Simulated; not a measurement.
Input and command of a calculation (plane waves; scalar-relativistic PAW potentials unless the input names others):

```yaml
crystal:
  lattice:
    - [0.0, 5.2331897496, 5.2331897496]
    - [5.2331897496, 0.0, 5.2331897496]
    - [5.2331897496, 5.2331897496, 0.0]
  atoms:
    - { symbol: Rb, position: [0.25, 0.25, 0.25], spin: 1.0 }
    - { symbol: Rb, position: [0.75, 0.75, 0.75], spin: -0.5 }
    - { symbol: Sb, position: [0.0, 0.0, 0.0], spin: -2.0 }
    - { symbol: Cl, position: [0.7570568419, 0.2429431581, 0.2429431581], spin: 0.5 }
    - { symbol: Cl, position: [0.2429431581, 0.7570568419, 0.2429431581], spin: 1.0 }
    - { symbol: Cl, position: [0.2429431581, 0.7570568419, 0.7570568419], spin: 1.0 }
    - { symbol: Cl, position: [0.7570568419, 0.2429431581, 0.7570568419], spin: -0.5 }
    - { symbol: Cl, position: [0.2429431581, 0.2429431581, 0.7570568419], spin: -1.0 }
    - { symbol: Cl, position: [0.7570568419, 0.7570568419, 0.2429431581], spin: 2.0 }
basis:
  ecutwfc: 420
  ecutrho_ratio: 8
kpoints:
  mp_grid: { grid: [2, 2, 2] }
hamiltonian:
  xc: pbe
scf:
  occupations: { method: gaussian, width: 0.1 }
output:
  forces: true
  eigenvalues: true
  stress: true
magnetization:
  spin_polarized: true
```

```bash
dft run input.yaml --threads 1 --pin off --max-ram 2560MiB --backend cpu --events-out ev --progress --plain --runs-dir out
```

Abridged log:
```
Pseudopotentials: kind: paw
Pseudopotential: Rb, paw, valence charge 9, recommended cutoff 420 eV (normal)
Pseudopotential: Sb, paw, valence charge 15, recommended cutoff 420 eV (normal)
Pseudopotential: Cl, paw, valence charge 7, recommended cutoff 420 eV (normal)
Functional definition: PBE
Crystal: 9 atoms, lattice volume = 286.635 Å³
Basis set: ecut = 420 eV, 5601 PW (Γ), exchange–correlation on 144×144×144 points (8 copies of the dense FFT grid, shifted against one another)
Bands: 52, of which v1, the nominal top of the filled ones, is band 38 counted from 1 (37 counted from 0)
Symmetry: 1 space group operations
Space group: P1 (ITA 1), of the structure as read, at distance tolerance 6.6e-5 Å
Magnetic group: BNS 1.1 (UNI 1), of the structure as read, at distance tolerance 6.6e-5 Å
k-points: 8
Initial density: superposition of atomic densities (chi_scale 0.1, normalization cell, long waves kept (reshape's long-wave potential 0.01 eV rms))
Starting moments: Σ|m| = 9.5 μB on 9 of 9 sites
Initial wavefunctions: pseudopotential atomic-orbital guess
Functional: x = pbe(κ = 0.804, μ = 0.21951497), c = pbe(β = 0.06672455)
SCF iter   1: F=—  HF=-19509.158972 eV  |F-HF|=—  |Δ(HF+E_count)|=         —  Δρ=5.10e-2 (↑5.10e-2 ↓4.24e-2) dr2=6.06e0  dr2_m=4.98e0  M=0.334 μB ∫|m|=0.984 μB  β_m=0.30  ethr=3.10e-3  ⟨swp⟩=10.9  Hψ=4638  notcnv=0
spin=Collinear: Resta preconditioning applied to the charge; magnetization (m = ρ↑ − ρ↓) channel mixes plain (no charge-response kernel on spin).
SCF iter   2: F=—  HF=-19508.656013 eV  |F-HF|=—  |Δ(HF+E_count)|=   5.03e-1  Δρ=3.52e-2 (↑3.52e-2 ↓3.08e-2) dr2=2.87e0  dr2_m=2.55e0  M=0.297 μB ∫|m|=0.761 μB  β_m=0.30  ethr=3.10e-3  ⟨swp⟩=3.3  Hψ=1306  notcnv=0  defer=114
spin=Collinear: Kerker preconditioning applied to the charge; magnetization (m = ρ↑ − ρ↓) channel mixes plain (no charge-response kernel on spin).
SCF iter   3: F=—  HF=-19507.925607 eV  |F-HF|=—  |Δ(HF+E_count)|=   7.30e-1  Δρ=2.37e-2 (↑2.16e-2 ↓2.37e-2) dr2=4.86e-1  dr2_m=1.31e0  M=0.268 μB ∫|m|=0.592 μB  β_m=0.30  ethr=3.10e-3  ⟨swp⟩=4.5  Hψ=1503  notcnv=0  defer=114
SCF iter   4: F=—  HF=-19508.057414 eV  |F-HF|=—  |Δ(HF+E_count)|=   1.32e-1  Δρ=1.62e-2 (↑1.59e-2 ↓1.62e-2) dr2=9.58e-2  dr2_m=6.68e-1  M=0.262 μB ∫|m|=0.498 μB  β_m=0.30  ethr=6.48e-4  ⟨swp⟩=3.2  Hψ=1400  notcnv=0  defer=152
SCF iter   5: F=—  HF=-19508.170671 eV  |F-HF|=—  |Δ(HF+E_count)|=   1.13e-1  Δρ=1.16e-2 (↑1.16e-2 ↓1.15e-2) dr2=3.32e-2  dr2_m=3.44e-1  M=0.249 μB ∫|m|=0.424 μB  β_m=0.30  ethr=1.28e-4  ⟨swp⟩=2.0  Hψ=1154  notcnv=0  defer=152
SCF iter   6: F=—  HF=-19508.243186 eV  |F-HF|=—  |Δ(HF+E_count)|=   7.25e-2  Δρ=8.46e-3 (↑8.05e-3 ↓8.46e-3) dr2=3.90e-3  dr2_m=1.78e-1  M=0.233 μB ∫|m|=0.365 μB  β_m=0.30  ethr=4.42e-5  ⟨swp⟩=2.0  Hψ=1258  notcnv=0  defer=152
SCF iter   7: F=—  HF=-19508.283369 eV  |F-HF|=—  |Δ(HF+E_count)|=   4.02e-2  Δρ=6.05e-3 (↑5.88e-3 ↓6.05e-3) dr2=2.30e-3  dr2_m=9.29e-2  M=0.218 μB ∫|m|=0.320 μB  β_m=0.30  ethr=5.20e-6  ⟨swp⟩=2.1  Hψ=1183  notcnv=0  defer=152
Mixer restart at iter 7: flushing history
spin-set hold released at iteration 7 (site moments contracting): the magnetisation degrees of freedom join the quasi-Newton model from the next iteration; the mixer history was flushed
SCF iter   8: F=—  HF=-19508.305226 eV  |F-HF|=—  |Δ(HF+E_count)|=   2.19e-2  Δρ=4.37e-3 (↑4.27e-3 ↓4.37e-3) dr2=1.64e-3  dr2_m=4.87e-2  M=0.204 μB ∫|m|=0.284 μB  β_m=0.65  ethr=3.07e-6  ⟨swp⟩=2.0  Hψ=990  notcnv=0  defer=152
   ...
SCF iter  10: F=—  HF=-19508.332882 eV  |F-HF|=—  |Δ(HF+E_count)|=   6.84e-4  Δρ=2.26e-4 (↑2.16e-4 ↓2.26e-4) dr2=8.75e-5  dr2_m=1.23e-4  M=0.112 μB ∫|m|=0.128 μB  β_m=0.91  ethr=5.42e-7  ⟨swp⟩=2.0  Hψ=1221  notcnv=0  defer=152
SCF iter  11: F=—  HF=-19508.333162 eV  |F-HF|=—  |Δ(HF+E_count)|=   2.81e-4  Δρ=1.31e-4 (↑1.31e-4 ↓1.17e-4) dr2=2.61e-5  dr2_m=3.82e-5  M=0.066 μB ∫|m|=0.075 μB  β_m=0.96  ethr=1.17e-7  ⟨swp⟩=2.8  Hψ=1476  notcnv=0  defer=152
SCF iter  12: F=—  HF=-19508.333240 eV  |F-HF|=—  |Δ(HF+E_count)|=   7.82e-5  Δρ=8.69e-5 (↑7.60e-5 ↓8.69e-5) dr2=1.38e-5  dr2_m=1.65e-5  M=0.044 μB ∫|m|=0.050 μB  β_m=0.98  ethr=3.48e-8  ⟨swp⟩=2.6  Hψ=1313  notcnv=0  defer=152
SCF iter  13: F=—  HF=-19508.333296 eV  |F-HF|=—  |Δ(HF+E_count)|=   5.59e-5  Δρ=2.79e-5 (↑2.79e-5 ↓2.49e-5) dr2=1.32e-6  dr2_m=1.73e-6  M=0.014 μB ∫|m|=0.016 μB  β_m=0.99  ethr=1.84e-8  ⟨swp⟩=3.0  Hψ=1392  notcnv=0  defer=152
SCF iter  14: F=—  HF=-19508.333304 eV  |F-HF|=—  |Δ(HF+E_count)|=   7.79e-6  Δρ=7.09e-6 (↑5.27e-6 ↓7.09e-6) dr2=3.69e-7  dr2_m=2.47e-8  M=0.001 μB ∫|m|=0.002 μB  β_m=0.87  ethr=1.76e-9  ⟨swp⟩=3.0  Hψ=1601  notcnv=0  defer=152
SCF iter  15: F=—  HF=-19508.333304 eV  |F-HF|=—  |Δ(HF+E_count)|=   1.02e-8  Δρ=1.29e-6 (↑1.29e-6 ↓1.02e-6) dr2=6.67e-9  dr2_m=2.26e-9  M= 0.000 μB ∫|m|=0.000 μB  β_m=0.93  ethr=1.33e-10  ⟨swp⟩=20.0  Hψ=6311  notcnv=0
SCF iter  16: F=—  HF=-19508.333304 eV  |F-HF|=—  |Δ(HF+E_count)|=   1.65e-8  Δρ=3.99e-7 (↑2.96e-7 ↓3.99e-7) dr2=1.45e-9  dr2_m=1.04e-10  M= 0.000 μB ∫|m|=0.000 μB  β_m=0.88  ethr=8.89e-12  ⟨swp⟩=3.5  Hψ=1999  notcnv=0
SCF iter  17: F=-19508.333304 eV  HF=-19508.333304 eV  |F-HF|=1.02e-10  |Δ(HF+E_count)|=  6.08e-10  Δρ=1.14e-7 (↑1.13e-7 ↓1.14e-7) dr2=1.21e-10  dr2_m=1.38e-11  M=0.000 μB ∫|m|=0.000 μB  ethr=1.94e-12  ⟨swp⟩=3.0  Hψ=1760  notcnv=0
SCF 1 converged in 17 iterations: F = -19508.333304 eV  dr2 = 1.21e-10
WARN: the starting moments were not kept: the SCF closed with an absolute magnetisation of 1.2e-5 μB, where they sum to 9.5 μB in size (9 sites). That is at most 0.1 of that sum. Measured as dr2_m measures the in/out step, that magnetisation stands 8.8e-12 eV from none, at or under the dr2_threshold of 1.0e-7 eV: it is no larger than a step whose dr2_m would equal this threshold. The system may hold no moment; this SCF shows only that its start led to no more than that. To try another start: raise the starting moments (crystal.atoms[].spin, magnetization.per_species, magnetization.initial_magn ...
SCF converged after 17 iterations
Magnetization: 0.0000 μB (37.5000 up, 37.5000 down)
Absolute magnetization: 0.0000 μB (∫|ρ↑−ρ↓|, with the PAW one-centre terms)
Spin contamination: 0.0000 ħ² per cell (⟨S²⟩ above its minimum at these occupations)
Per-site moments (μB) at R_I (Å): [(-1.09295674e-8, 1.52672891), (1.60399205e-8, 1.52672891), (1.91144881e-6, 1.04887830), (9.50808000e-7, 1.04887830), (7.59900951e-7, 1.04887830), (9.56193697e-7, 1.04887830), (7.40355085e-7, 1.04887830), (8.17222260e-7, 1.04887830), (8.78856254e-7, 1.04887830)]
Free energy (F): -19508.333304 eV
Harris-Foulkes:  -19508.333304 eV  (|F-HF|=1.02e-10)
Internal energy: -19508.307259 eV  (E = F + TS)
E sigma→0 (E₀):  -19508.320282 eV
Entropy (-TS):   -0.026045 eV (-2.894 meV/atom)
Fermi energy:    3.037846 eV
--- Forces (eV/Å), atoms counted from 1 ---
  atom   1  Rb     0.00000005    -0.00000007     0.00000026
  atom   2  Rb     0.00000005    -0.00000011     0.00000028
  atom   3  Sb    -0.00000105     0.00000164    -0.00000497
  atom   4  Cl    -0.00540184    -0.00000003     0.00000002
  atom   5  Cl     0.00000001    -0.00540177     0.00000008
  atom   6  Cl     0.00540268    -0.00000003     0.00000002
  atom   7  Cl     0.00000003     0.00540065     0.00000010
  atom   8  Cl     0.00000001    -0.00000001    -0.00540100
  atom   9  Cl     0.00000000     0.00000000     0.00540492
--- Stress (GPa, compression-positive) ---
        0.064268       0.000000       0.000000
        0.000000       0.064271       0.000000
        0.000000       0.000000       0.064266
  P = ⅓ Tr σ = 0.0643 GPa (0.643 kbar)
```

Apart from outputs, empty bands and the relaxation, which only the reference makes, the input differs from a reference run on usual settings in kpoints.mp_grid.grid: [6, 6, 6] → [2, 2, 2]; basis.ecutrho_ratio: not typed → 8; magnetization: not typed → {"spin_polarized": true} (random starting moments). The reference, at the same geometry, ended its own course with pressure 0.02 GPa, largest force 0.002 eV/Å, no gap on the mesh. This run converged in 17 SCF iterations with an energy at zero smearing 1.29 meV/atom above the reference's, pressure 0.06 GPa, largest force 0.005 eV/Å, no gap on the mesh. Its k mesh is looser than usual, and the result moved.

Time: 27 s on 1 thread of Arm Neoverse V2 (shared host), peak memory 0.95 GiB.